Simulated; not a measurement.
Electric field gradients in CaC2N2O2

The cell is a Materials Project structure (computed, not necessarily an observed phase), taken as it stands.

```yaml
crystal:
  lattice:
    - [5.79287, 3.34452, 4.06285]
    - [-5.79287, 3.34452, 4.06285]
    - [0.00000, -6.68903, 4.06285]
  atoms:
    - { symbol: Ca, position: [0.03708, 0.38611, 0.75126] }
    - { symbol: Ca, position: [0.75126, 0.03708, 0.38611] }
    - { symbol: Ca, position: [0.38611, 0.75126, 0.03708] }
    - { symbol: Ca, position: [0.53708, 0.25126, 0.88611] }
    - { symbol: Ca, position: [0.88611, 0.53708, 0.25126] }
    - { symbol: Ca, position: [0.25126, 0.88611, 0.53708] }
    - { symbol: C, position: [0.59563, 0.37866, 0.55350] }
    - { symbol: C, position: [0.55350, 0.59563, 0.37866] }
    - { symbol: C, position: [0.37866, 0.55350, 0.59563] }
    - { symbol: C, position: [0.09563, 0.05350, 0.87867] }
    - { symbol: C, position: [0.87867, 0.09563, 0.05350] }
    - { symbol: C, position: [0.05350, 0.87867, 0.09563] }
    - { symbol: C, position: [0.76716, 0.62739, 0.85549] }
    - { symbol: C, position: [0.85549, 0.76716, 0.62739] }
    - { symbol: C, position: [0.62739, 0.85549, 0.76716] }
    - { symbol: C, position: [0.26716, 0.35549, 0.12739] }
    - { symbol: C, position: [0.12739, 0.26716, 0.35549] }
    - { symbol: C, position: [0.35549, 0.12739, 0.26716] }
    - { symbol: N, position: [0.64303, 0.46159, 0.41875] }
    - { symbol: N, position: [0.41875, 0.64303, 0.46159] }
    - { symbol: N, position: [0.46159, 0.41875, 0.64303] }
    - { symbol: N, position: [0.14303, 0.91875, 0.96159] }
    - { symbol: N, position: [0.96159, 0.14303, 0.91875] }
    - { symbol: N, position: [0.91875, 0.96159, 0.14303] }
    - { symbol: N, position: [0.87790, 0.64251, 0.73314] }
    - { symbol: N, position: [0.73314, 0.87790, 0.64251] }
    - { symbol: N, position: [0.64251, 0.73314, 0.87790] }
    - { symbol: N, position: [0.37790, 0.23314, 0.14251] }
    - { symbol: N, position: [0.14251, 0.37790, 0.23314] }
    - { symbol: N, position: [0.23314, 0.14251, 0.37790] }
    - { symbol: O, position: [0.68215, 0.25661, 0.60721] }
    - { symbol: O, position: [0.60721, 0.68215, 0.25661] }
    - { symbol: O, position: [0.25661, 0.60721, 0.68215] }
    - { symbol: O, position: [0.18215, 0.10722, 0.75661] }
    - { symbol: O, position: [0.75661, 0.18215, 0.10722] }
    - { symbol: O, position: [0.10722, 0.75661, 0.18215] }
    - { symbol: O, position: [0.78237, 0.49998, 0.94935] }
    - { symbol: O, position: [0.94935, 0.78237, 0.49998] }
    - { symbol: O, position: [0.49998, 0.94935, 0.78237] }
    - { symbol: O, position: [0.28237, 0.44935, 0.99998] }
    - { symbol: O, position: [0.99998, 0.28237, 0.44935] }
    - { symbol: O, position: [0.44935, 0.99998, 0.28237] }
```

Atoms are numbered from 1 in the order listed; like atoms form one site, named after its first atom.

Level of theory: DFT, PBE, plane waves and PAW, scalar-relativistic, 420 eV cutoff, Γ-centred 3×3×3 k-points, Fermi–Dirac smearing 0.02 eV.

V_zz is the principal component of the electric field gradient with the largest magnitude, η = (V_xx − V_yy)/V_zz and C_Q = eQV_zz/h.

⁴³Ca: I = 7/2, Q = -40.80 mb; ¹⁴N: I = 1, Q = 20.44 mb; 17O: I = 5/2, Q = -25.58 mb. Q values from Pyykkö, Mol. Phys. 116, 1328 (2018).

| site | atoms (order as listed) | first shell | V_xx, V_yy, V_zz (10²¹ V/m²) | η | C_Q (MHz) |
| --- | --- | --- | --- | --- | --- |
| Ca | 1, 2, 3, 4, 5, 6 | 6 O at 2.40–2.94 Å, 2 N at 2.47 Å; also 1 C at 2.94 Å | 1.21, 2.16, -3.37 | 0.28 | 3.32 |
| C7 | 7, 8, 9, 10, 11, 12 | 1 O at 1.30 Å, 2 N at 1.35–1.36 Å | -1.09, -1.47, 2.56 | 0.15 | – |
| C13 | 13, 14, 15, 16, 17, 18 | 1 O at 1.30 Å, 2 N at 1.35–1.36 Å | -1.02, -1.56, 2.57 | 0.21 | – |
| N19 | 19, 20, 21, 22, 23, 24 | 2 C at 1.35–1.36 Å, angle 117°; also 1 Ca at 2.47 Å | -0.35, -4.90, 5.25 | 0.87 | 2.60 |
| N25 | 25, 26, 27, 28, 29, 30 | 2 C at 1.35–1.36 Å, angle 117°; also 1 Ca at 2.47 Å | -0.015, -5.17, 5.18 | 0.99 | 2.56 |
| O31 | 31, 32, 33, 34, 35, 36 | 1 C at 1.30 Å; also 3 Ca at 2.45–2.94 Å | -0.100, -11.60, 11.70 | 0.98 | -7.23 |
| O37 | 37, 38, 39, 40, 41, 42 | 1 C at 1.30 Å; also 3 Ca at 2.40–2.80 Å | -0.32, -11.56, 11.88 | 0.95 | -7.35 |

At C7 and C13 V_zz stands upright on the plane through its three neighbours (within 2°) in each case.

C has no stable isotope with a ground-state quadrupole moment in the table, so no C_Q is given.

The largest force is 0.4 eV/Å, so the atoms aren't at the calculated equilibrium and relaxing them would move these values. Where η is near 1 the sign of V_zz means little.

Timing: the run behind this (42 atoms in its input) needed 1.9 min of wall time on one thread of Arm Neoverse V1. Command: `dft run input.yaml --threads 1 --pin off --max-ram 2560MiB --backend cpu --events-out ev --progress --plain --runs-dir out`. The host was shared with other jobs. The program was a development build.
